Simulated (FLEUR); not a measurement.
Input of a FLEUR MaX-R8.1 (later development tree) run:

File inp.xml:

```xml
<?xml version="1.0" encoding="UTF-8" standalone="no"?>
<fleurInput fleurInputVersion="0.39">
   <comment>
      IrPt                                                                                                
   </comment>
   <calculationSetup>
      <cutoffs Kmax="4.52" Gmax="14.0" GmaxXC="14.0" numbands="0"/>
      <scfLoop itmax="60" minDistance="0.00001" maxIterBroyd="15" imix="Anderson" alpha="0.05" precondParam="0.0" spinf="2.0" sdNocoIR="T"/>
      <coreElectrons ctail="T" frcor="F" kcrel="0" coretail_lmax="0"/>
      <xcFunctional name="PBEs" relativisticCorrections="F"/>
      <magnetism jspins="1"/>
      <soc l_soc="F" theta="0.0" phi="0.0" spav="F"/>
      <expertModes spex="0" secvar="F"/>
      <geometryOptimization l_f="F" forcealpha="1.0" forcemix="BFGS" epsdisp="0.00001" epsforce="0.00001"/>
      <ldaU l_linMix="F" mixParam="0.05" spinf="1.0"/>
   </calculationSetup>
   <cell>
      <bzIntegration valenceElectrons="49.0" mode="hist" fermiSmearingEnergy="0.00183747">
         <kPointListSelection listName="default-1"/>
         <!-- k-points included here -->
         <xi:include xmlns:xi="http://www.w3.org/2001/XInclude" href="kpts.xml"> </xi:include>
      </bzIntegration>
      <!-- symmetry operations included here -->
      <xi:include xmlns:xi="http://www.w3.org/2001/XInclude" href="sym.xml"> </xi:include>
      <bulkLattice scale="1.0">
         <bravaisMatrix>
            <row-1>    2.7162404364081238     1.5682221471188800     8.7776789384229392</row-1>
            <row-2>   -2.7162404364081238     1.5682221471188800     8.7776789384229392</row-2>
            <row-3>    0.0000000000000000    -3.1364442944267328     8.7776789384229392</row-3>
         </bravaisMatrix>
      </bulkLattice>
   </cell>
   <atomSpecies>
      <species name="Platinum (Pt)" element="Pt" atomicNumber="78">
         <mtSphere radius="2.28" gridPoints="847" logIncrement="0.016"/>
         <atomicCutoffs lmax="10" lnonsphr="10"/>
         <electronConfig flipSpins="F">
            <coreConfig>(1s1/2) (2s1/2) (2p1/2) (2p3/2) (3s1/2) (3p1/2) (3p3/2) (4s1/2) (3d3/2) (3d5/2) (4p1/2) (4p3/2) (4d3/2) (4d5/2) (4f5/2) (4f7/2)</coreConfig>
            <valenceConfig>(5s1/2) (5p1/2) (5p3/2) (6s1/2) (5d3/2) (5d5/2)</valenceConfig>
            <stateOccupation state="(6s1/2)" spinUp="0.500000" spinDown="0.500000"/>
            <stateOccupation state="(5d3/2)" spinUp="1.800000" spinDown="1.800000"/>
            <stateOccupation state="(5d5/2)" spinUp="2.700000" spinDown="2.700000"/>
         </electronConfig>
         <energyParameters s="6" p="6" d="5" f="5"/>
         <lo type="SCLO" l="0" n="5" eDeriv="0"/>
         <lo type="SCLO" l="1" n="5" eDeriv="0"/>
         <lo type="SCLO" l="1" n="5" eDeriv="1"/>
         <lo type="SCLO" l="2" n="5" eDeriv="2"/>
         <lo type="SCLO" l="3" n="5" eDeriv="2"/>
      </species>
      <species name="Iridium (Ir)" element="Ir" atomicNumber="77">
         <mtSphere radius="2.17" gridPoints="807" logIncrement="0.017"/>
         <atomicCutoffs lmax="10" lnonsphr="10"/>
         <electronConfig flipSpins="F">
            <coreConfig>(1s1/2) (2s1/2) (2p1/2) (2p3/2) (3s1/2) (3p1/2) (3p3/2) (4s1/2) (3d3/2) (3d5/2) (4p1/2) (4p3/2) (4d3/2) (4d5/2)</coreConfig>
            <valenceConfig>(4f5/2) (4f7/2) (5s1/2) (5p1/2) (5p3/2) (6s1/2) (5d3/2) (5d5/2)</valenceConfig>
            <stateOccupation state="(5d3/2)" spinUp="1.400000" spinDown="1.400000"/>
            <stateOccupation state="(5d5/2)" spinUp="2.100000" spinDown="2.100000"/>
         </electronConfig>
         <energyParameters s="6" p="6" d="5" f="5"/>
         <lo type="SCLO" l="0" n="5" eDeriv="0"/>
         <lo type="SCLO" l="0" n="5" eDeriv="1"/>
         <lo type="SCLO" l="1" n="5" eDeriv="0"/>
         <lo type="SCLO" l="1" n="5" eDeriv="1"/>
         <lo type="SCLO" l="3" n="4" eDeriv="0"/>
         <lo type="SCLO" l="3" n="4" eDeriv="1"/>
         <lo type="SCLO" l="2" n="5" eDeriv="2"/>
      </species>
   </atomSpecies>
   <atomGroups>
      <atomGroup species="Platinum (Pt)">
         <relPos label="                   1">1.000/2.000 1.000/2.000 1.000/2.000</relPos>
         <force calculate="T" relaxXYZ="TTT"/>
      </atomGroup>
      <atomGroup species="Iridium (Ir)">
         <relPos label="                   2">.0000000000 .0000000000 .0000000000</relPos>
         <force calculate="T" relaxXYZ="TTT"/>
      </atomGroup>
   </atomGroups>
   <output dos="F" band="F" slice="F">
      <checks vchk="F" cdinf="F"/>
      <bandDOS minEnergy="-.5*Htr" maxEnergy="0.5*Htr" sigma="0.015" storeEVData="T"/>
      <vacuumDOS vacdos="F" integ="F" star="F" nstars="0" locx1="0.0" locy1="0.0" locx2="0.0" locy2="0.0" nstm="0" tworkf="0.0"/>
      <unfoldingBand unfoldBand="F" supercellX="1" supercellY="1" supercellZ="1"/>
      <plotting iplot="0" polar="F">
         <plot TwoD="T" vec1="  1.0  0.0  0.0" vec2="  0.0  1.0  0.0" vec3="  0.0  0.0  1.0" zero="  0.0  0.0  0.0" file="plot"/>
      </plotting>
      <chargeDensitySlicing numkpt="0" minEigenval="0.0" maxEigenval="0.0" nnne="0" pallst="F"/>
      <specialOutput eonly="F"/>
      <moessbauerParams electricFieldGradient="T" isomerShift="T" coreHyperfine="T" valenceHyperfine="T"/>
      <magneticCircularDichroism mcd="F" energyLo="-10.0" energyUp="0.0"/>
   </output>
  <!-- We include the file relax.xml here to enable relaxations (see documentation) -->
  <xi:include xmlns:xi="http://www.w3.org/2001/XInclude" href="relax.xml"> <xi:fallback/> </xi:include>
</fleurInput>
```

The input crystal.txt:

```
IrPt
&input cartesian=F /
1.4373725383  0.8298674219  4.6449476589
-1.4373725383  0.8298674219  4.6449476589
0.0000000000  -1.6597348439  4.6449476589
1.8897261246
1.0 1.0 1.0

2
78 0.5000000000  0.5000000000  0.5000000000
77 0.0000000000  0.0000000000  0.0000000000

&kpt div1=11 div2=11 div3=11 gamma=T /
```

Potentials or basis: all-electron, FLAPW.

Run with:

```sh
$ inpgen -f crystal.txt -profile fastHighL
$ # inp.xml edited to the form shown
$ fleur_MPI
```

(1) Estimate the band gap on the k mesh.

Answers

(1) none (metal or under the smearing width).

Cost: the PBEsol single point behind this (2 atoms in its input) took 2.7 min on one thread of AMD EPYC 9R45 (Zen 5). Launch command: `inpgen -f crystal.txt -profile fastHighL; fleur_MPI`. The host was shared with other jobs.
